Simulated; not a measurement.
## LiPb: moving Pb off its site

LiPb, Pm-3m, a = 3.522 Å (as given, not relaxed at this level: -0.3 GPa). The structure is a COD entry; whether it is the stable form wasn't checked. The program: PBEsol, PAW, 420 eV, Γ-centred 14×14×14 mesh on 2 atoms, Gaussian smearing 0.15 eV; no spin polarisation.

```
CELL_PARAMETERS angstrom
3.52200 0.00000 0.00000
0.00000 3.52200 0.00000
0.00000 0.00000 3.52200
ATOMIC_POSITIONS crystal
Li 0.50000 0.50000 0.50000
Pb 0.00000 0.00000 0.00000
```

Atom 2 (Pb) moves by x along the unit vector (0.577, 0.577, 0.577), with its periodic images; all else is held. y is the free energy of the cell over the start, F the force along the path summed over the moved atoms. Symmetry makes y even in x.

```
  x (Å) y (meV) F (eV/Å)
-0.5000        ?         ?
-0.2500     51.6      0.43
 0.0000      0.0      0.00
 0.0625      3.1     -0.10
 0.1250     12.5     -0.20
 0.1875     28.6     -0.31
 0.3125     82.5     -0.56
 0.3750    122.0     -0.71
 0.4375    171.5     -0.88
```

Problem. Fit y = c2 x² + c4 x⁴ to the energies of the other rows, give the force constant, and predict energy and force of the missing row.

Solution. Least squares on the rows shown. y = 791.57 x² + 544.53 x⁴. The force constant is 2 c2 = 1.58 eV/Å² (for all images moving together, not for a lone atom). With two atoms in a cubic cell this is the optical mode at Γ (in a metal it hangs on mesh and smearing): ω = 521.5 √(2 c2/μ) = 253 cm⁻¹ for μ = 6.72 u. The force −dy/dx at the missing row is 1.06 eV/Å (computed 1.07). At x = -0.5000 the fit asked for gives 231.9 meV. The run gave 232.3 meV, so the fit is 0.4 meV too low, a small miss on the scale of the series.

Spin–orbit coupling is left out, which can shift energies with elements as heavy as these.

Time and hardware: 9 of the runs behind this (PBEsol single point; inputs of 2 atoms) took 3.7 to 15 s of wall time each (median 15 s), on one thread of Arm Neoverse V1. Launch command: `dft run input.yaml --threads 1 --pin off --max-ram 2560MiB --backend cpu --events-out ev --progress --plain --runs-dir out`. The hosts were shared with other jobs. The program was a development build.
